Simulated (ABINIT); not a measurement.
# HgS (Fm-3m) in ABINIT: further runs, part 2 of 2

ABINIT 10.8.3 (patched build).

### Step 3. Single point, PBE

The input, run.abi:

```
# Pseudopotentials
pp_dirpath "./"
pseudos "Hg.upf, S.upf"

# Structure
acell 7.4582533622 7.4582533622 7.4582533622
rprim
     0.0000000000     0.7071067812     0.7071067812
     0.7071067812     0.0000000000     0.7071067812
     0.7071067812     0.7071067812     0.0000000000
ntypat 2
znucl 80 16
natom 2
typat 1 2
xred
     0.0000000000     0.0000000000     0.0000000000
     0.5000000000     0.5000000000     0.5000000000

# Plane-wave basis
ecut 816.341587 eV

# k points
kptopt 1
ngkpt 6 6 6
nshiftk 1
shiftk 0.0 0.0 0.0

# Exchange and correlation
ixc 11

# Bands and occupations
nband 17
occopt 3
tsmear 0.00183747

# SCF cycle
nstep 100
tolvrs 1.0e-10

# Output
iomode 3
prtwf 0
prtden 0
prteig 0
prtebands 0
enunit 2
prtvol 2
```

Potentials or basis: PseudoDojo NC SR PBE v0.4.1 standard.

On the command line:

```bash
abinit run.abi > log 2>&1
```

run.abo:

```text
.Version 10.8.3 of ABINIT
 Symmetries : space group Fm -3 m (#225); Bravais cF (face-center cubic)
================================================================================
 Values of the parameters that define the memory need of the present run
     intxc =       0    ionmov =       0      iscf =       7    lmnmax =       7
     lnmax =       7     mgfft =      40  mpssoang =       4    mqgrid =    3001
     natom =       2  nloc_mem =       1    nspden =       1   nspinor =       1
    nsppol =       1      nsym =      48    n1xccc =    2501    ntypat =       2
    occopt =       3   xclevel =       2
       mpw =        2318          nfft =       64000          nkpt =          16
================================================================================
================================================================================

--------------------------------------------------------------------------------
------------- Echo of variables that govern the present computation ------------
--------------------------------------------------------------------------------
 -outvars: echo values of preprocessed input variables --------
            acell      7.4582533622E+00  7.4582533622E+00  7.4582533622E+00 Bohr
              amu      2.00590000E+02  3.20660000E+01
             ecut      3.00000000E+01 Hartree
           enunit           2
              ixc          11
         kptrlatt        6    0    0      0    6    0      0    0    6
          kptrlen      4.47495202E+01
            natom           2
            nband          17
            ngfft          40      40      40
[... 423 lines left out ...]
kinetic             :  5.15275634947494E+01
hartree             :  4.68975681483017E+01
xc                  : -3.07582964030251E+01
Ewald energy        : -1.07159148731243E+02
psp_core            :  3.50022832249267E+00
local_psp           : -1.49277854648212E+02
non_local_psp       :  7.61707230600262E+00
internal            : -1.77652867510934E+02
'-kT*entropy'       : -5.10249375279565E-04
total_energy        : -1.77653377760309E+02
total_energy_eV     : -4.83419468013894E+03
band_energy         : -1.96127695543346E+01
...

 Cartesian components of stress tensor (hartree/bohr^3)
  sigma(1 1)=  1.95413333E-05  sigma(3 2)=  0.00000000E+00
  sigma(2 2)=  1.95413333E-05  sigma(3 1)=  0.00000000E+00
  sigma(3 3)=  1.95413333E-05  sigma(2 1)=  0.00000000E+00

-Cartesian components of stress tensor (GPa)         [Pressure= -5.7493E-01 GPa]
- sigma(1 1)=  5.74925874E-01  sigma(3 2)=  0.00000000E+00
- sigma(2 2)=  5.74925874E-01  sigma(3 1)=  0.00000000E+00
- sigma(3 3)=  5.74925874E-01  sigma(2 1)=  0.00000000E+00

== END DATASET(S) ==============================================================
================================================================================

 -outvars: echo values of variables after computation  --------
            acell      7.4582533622E+00  7.4582533622E+00  7.4582533622E+00 Bohr
           etotal     -1.7765337776E+02
            fcart     -6.9804766680E-31  2.9916328577E-31  9.9721095256E-32
                       6.9804766680E-31 -2.9916328577E-31 -9.9721095256E-32
            rprim      0.0000000000E+00  7.0710678120E-01  7.0710678120E-01
                       7.0710678120E-01  0.0000000000E+00  7.0710678120E-01
                       7.0710678120E-01  7.0710678120E-01  0.0000000000E+00
           strten      1.9541333284E-05  1.9541333284E-05  1.9541333284E-05
                       0.0000000000E+00  0.0000000000E+00  0.0000000000E+00
           xangst      0.0000000000E+00  0.0000000000E+00  0.0000000000E+00
                       2.7907649982E+00  2.7907649982E+00  2.7907649982E+00
             xred      0.0000000000E+00  0.0000000000E+00  0.0000000000E+00
                       5.0000000000E-01  5.0000000000E-01  5.0000000000E-01
 Calculation completed.
```

What came out:

```
Free energy                                           : -4834.1947 eV
Pressure                                              : -0.6 GPa
Band gap on the k mesh                                : none (metal or under the smearing width)
Valence electrons inside the program's atomic spheres : Hg 16.53; S 3.83
```

The run has no spin-orbit coupling, so splittings on Hg are missing.

### Step 4. Single point, LDA

Changes to run.abi since step 3:

```diff
@@ -19,3 +19,3 @@
 # Plane-wave basis
-ecut 816.341587 eV
+ecut 30.0
 
@@ -28,3 +28,3 @@
 # Exchange and correlation
-ixc 11
+ixc 7
 
@@ -33,3 +33,3 @@
 occopt 3
-tsmear 0.00183747
+tsmear 0.05 eV
 
@@ -45,3 +45,3 @@
 prtebands 0
-enunit 2
+enunit 1
 prtvol 2
```

Potentials or basis: PseudoDojo NC SR LDA v0.4.1 standard.

On the command line:

```bash
abinit run.abi > log 2>&1
```

Results (log left out):

| Property | Result |
| --- | --- |
| Free energy | -4837.6135 eV |
| Pressure | -7.2 GPa |
| Band gap on the k mesh | none (metal or under the smearing width) |
| Valence electrons inside the program's atomic spheres | Hg 16.51; S 3.79 |

Levels at points of the mesh, in eV from the Fermi level:
```tsv
k point	band 9	band 10	band 11	band 12	band 13	band 14	band 15	band 16	band 17
(0.00, 0.00, 0.00)	-6.19	-6.19	-1.26	-1.26	-1.26	-1.10	9.45	9.45	9.45
(0.50, 0.00, 0.00)	-5.86	-5.86	-4.90	0.10	0.10	2.96	4.56	5.43	5.43
(0.50, 0.50, 0.00)	-5.76	-5.19	-4.40	-2.49	-2.49	-1.85	6.55	8.74	10.28
```

### Step 5. Single point, PBEsol

The input, run.abi:

```
# Pseudopotentials
pp_dirpath "./"
pseudos "Hg.GGA_PBE-JTH.xml, S.GGA_PBE-JTH.xml"

# Structure
acell 3*1.0
rprim
     0.0000000000     5.2737815282     5.2737815282
     5.2737815282     0.0000000000     5.2737815282
     5.2737815282     5.2737815282     0.0000000000
ntypat 2
znucl 80 16
natom 2
typat 1 2
xred
     0.0000000000     0.0000000000     0.0000000000
     0.5000000000     0.5000000000     0.5000000000

# Plane-wave basis
ecut 16.0
pawecutdg 32.0
pawxcdev 0

# k points
kptopt 1
ngkpt 6 6 6
nshiftk 1
shiftk 0.0 0.0 0.0

# Exchange and correlation
ixc -116133

# Bands and occupations
nband 13
occopt 3
tsmear 0.05 eV

# SCF cycle
nstep 100
tolvrs 1.0e-9

# Output
iomode 3
prtwf 0
prtden 0
prteig 0
prtebands 0
enunit 2
```

Potentials or basis: JTH PAW PBE v2.0.

On the command line:

```bash
abinit run.abi > log 2>&1
```

The run converged. Its results:

| Item | Value |
| --- | --- |
| Free energy | -1430.2236 eV |
| Pressure | -4.5 GPa |
| Band gap on the k mesh | none (metal or under the smearing width) |
| Valence electrons inside the program's atomic spheres | Hg 9.86; S 3.48 |

Levels at points of the mesh, in eV from the Fermi level:
| k point | band 6 | band 7 | band 8 | band 9 | band 10 | band 11 | band 12 | band 13 |
| --- | --- | --- | --- | --- | --- | --- | --- | --- |
| (0.00, 0.00, 0.00) | -6.23 | -1.27 | -1.27 | -1.27 | -1.05 | 9.43 | 9.43 | 9.43 |
| (0.50, 0.00, 0.00) | -5.91 | -4.92 | 0.07 | 0.07 | 2.97 | 4.62 | 5.46 | 5.46 |
| (0.50, 0.50, 0.00) | -5.23 | -4.44 | -2.52 | -2.52 | -1.79 | 6.50 | 8.82 | 10.36 |

Caveat: the PAW data sets were made with another functional, which shifts forces and pressure a little. The run has no spin-orbit coupling, so splittings on Hg are missing.

### Step 6. Overview

| level | potentials or basis | cutoff (eV) | fine-grid cutoff | gap on the mesh (eV) | pressure (GPa) |
| --- | --- | --- | --- | --- | --- |
| PBE | PseudoDojo NC SR PBE v0.4.1 standard | 898 | - | none | -0.4 |
| PBE | PseudoDojo NC SR PBE v0.4.1 standard | 816 | - | none | -0.6 |
| LDA | PseudoDojo NC SR LDA v0.4.1 standard | 816 | - | none | -7.2 |
| PBEsol | JTH PAW PBE v2.0 | 435 | 870.764 eV | none | -4.5 |

Alike in all rows: task single point; no spin polarisation; cell as given; k mesh 6 × 6 × 6; smearing fermi-dirac 0.05 eV.

Caveats: the PAW data sets were made with another functional, which shifts forces and pressure a little (some runs).

Absolute energies hang on the potentials; compare differences alone.
